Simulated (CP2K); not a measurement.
**ZrO2 in CP2K: the effect of functional**

ZrO2:

```
Zr O
1.0
     4.86771    0.00000    0.00000
     0.00000    4.86771    0.00000
     0.00000    0.00000    3.25880
Zr O
2 4
Direct
  0.50000 0.50000 0.50000
  0.00000 0.00000 0.00000
  0.30560 0.69440 0.00000
  0.80560 0.80560 0.50000
  0.19440 0.19440 0.50000
  0.69440 0.30560 0.00000
```

Measurements of this composition are mostly on another form, of space group No. 14.

Alike in all runs:

```yaml
Program: CP2K 2026.2
Potentials_or_basis: POTENTIAL_UZH Zr GTH-PBE-q12, O GTH-PBE-q6; DZVP-MOLOPT-PBE-GTH basis
Density_cutoff: 11565 eV
k_mesh: 6 × 6 × 8
Occupations: fermi-dirac, width 0.05 eV
Spin: no spin polarisation
```

```tsv
functional	gap on the mesh (eV)	pressure (GPa)	largest force (eV/Å)
LDA	3.45	-3.0	0.08
PBEsol	3.51	0.1	0.07
BLYP	?	?	?
OLYP	3.69	4.6	0.12
HLE16	3.75	-25.9	0.68
r2SCAN	4.07	2.5	0.06
```

Task: What does the run with functional BLYP give?

Result: gap on the mesh 3.59 eV; pressure 10.1 GPa; largest force 0.04 eV/Å.

Caveats: the potentials were made for another functional, which shifts forces and pressure; the basis of atomic orbitals isn't converged, which shifts pressures, moduli and gaps; the potentials were made for a functional far from this one (some runs).

A k mesh can miss the band edges.

Runs at the PBE level aren't shown here.

Wall time of the runs with 6 atoms in the input: OLYP single point, 74 s; BLYP single point, 75 s; LDA band structure, 76 s; PBEsol band structure, 78 s; HLE16 single point, 97 s; r2SCAN band structure, 3.4 min. They ran on one thread of Arm Neoverse V1. Launch command of the longest: `OMP_NUM_THREADS=1 cp2k.psmp -i zro2_bands.inp -o zro2_bands.out`. This isn't a like-for-like benchmark. The hosts were shared, so the times are rough.
